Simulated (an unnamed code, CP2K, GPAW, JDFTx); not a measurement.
One calculation of MnSe, 4 ways

```
Se Mn
1.0
     4.11536    0.00000    0.00000
     2.05768    3.56401    0.00000
     2.05768    1.18800    3.36018
Se Mn
1 1
Direct
  0.75000 0.75000 0.75000
  0.00000 0.00000 0.00000
```

Alike in all runs: task single point; functional LDA; k mesh 8 × 8 × 8; occupations gaussian, width 0.02 eV; collinear spin, ferromagnetic start; no spin-orbit coupling. LDA stands for any of its common fits. Pressure is positive in compression and, in plane waves, holds the error of the finite cutoff.

| program and potentials | plane-wave cutoff (eV) | notes | band gap (eV) | pressure (GPa) | net moment per atom (μB) |
| --- | --- | --- | --- | --- | --- |
| JDFTx, PseudoDojo-SR-LDA-0.4.1-standard with smoothed tails | 1306 | 15.5 valence electrons an atom on average | no gap | -2.81 | 2.42 |
| GPAW, the program's PAW data sets (release 1.2.1) made for this functional | 600 | 10.5 valence electrons an atom on average | ? | ? | ? |
| unnamed code, all-electron LAPW, scalar-relativistic | - | - | no gap | -3.00 | 2.41 |
| CP2K, GTH_POTENTIALS Se GTH-PADE-q6, Mn GTH-PADE-q15; TZVP-MOLOPT-PBE-GTH basis | - | atomic basis; 10.5 valence electrons an atom on average | - | -1.97 | 2.44 |

Q: Estimate from the other rows what the run with GPAW, the program's PAW data sets (release 1.2.1) made for this functional gave.

A: No band gap; pressure -3.20 GPa; net moment per atom 2.39 μB. The other rows, which needn't bracket it: pressure -3.00 to -1.97; net moment per atom 2.41 to 2.44.

Wall time with 2 atoms in the input: LDA single point in the unnamed code, 17 s on 2 threads, on Arm Neoverse V1 or Arm Neoverse V2. Time covers all that its run computed. The hosts were shared, so times are rough. The unnamed code was a development build.
